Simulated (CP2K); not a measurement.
**SnS in CP2K: the effect of functional**

Crystal: SnS.

```
CELL_PARAMETERS angstrom
11.20000 0.00000 0.00000
0.00000 3.98700 0.00000
0.00000 0.00000 4.33400
ATOMIC_POSITIONS crystal
Sn 0.88060 0.75000 0.88020
Sn 0.61940 0.25000 0.38020
Sn 0.38060 0.75000 0.61980
Sn 0.11940 0.25000 0.11980
S 0.14920 0.75000 0.52070
S 0.35080 0.25000 0.02070
S 0.64920 0.75000 0.97930
S 0.85080 0.25000 0.47930
```

Alike in all runs:

- Program: CP2K 2026.2
- Task: band structure
- Potentials or basis: POTENTIAL_UZH Sn GTH-PBE-q4, S GTH-PBE-q6; DZVP-MOLOPT-PBE-GTH basis
- Density cutoff: 9184 eV
- k mesh: 2 × 5 × 5
- Occupations: fermi-dirac, width 0.05 eV
- Spin: no spin polarisation

```csv
functional,gap on the mesh (eV),pressure (GPa),largest force (eV/Å)
PBE,0.97,3.8,0.30
LDA,0.89,2.0,0.40
PBEsol,0.90,2.2,0.38
revPBE,1.00,4.4,0.27
optB88-vdW,1.06,4.8,0.28
AM05,0.90,2.5,0.37
MS2,?,?,?
```

Problem. What does the run with functional MS2 give?

Solution. gap on the mesh 1.35 eV; pressure 4.0 GPa; largest force 0.26 eV/Å.

Caveats: spin-orbit coupling is left out, which moves the levels of the heavy elements; the mesh misses the band edges, which the band path finds closer together; the basis of atomic orbitals isn't converged, which shifts pressures, moduli and gaps; the potentials were made for another functional, which shifts forces and pressure (some runs).

Wall times with 8 atoms in the input: LDA band structure, 27 s; PBE band structure, 30 s; PBEsol band structure, 30 s; revPBE band structure, 32 s; AM05 band structure, 34 s; optB88-vdW band structure, 41 s; MS2 band structure, 73 s. They ran on one thread of Arm Neoverse V1. Each time covers all that its run computed. The hosts were shared with other jobs, which can slow a run.
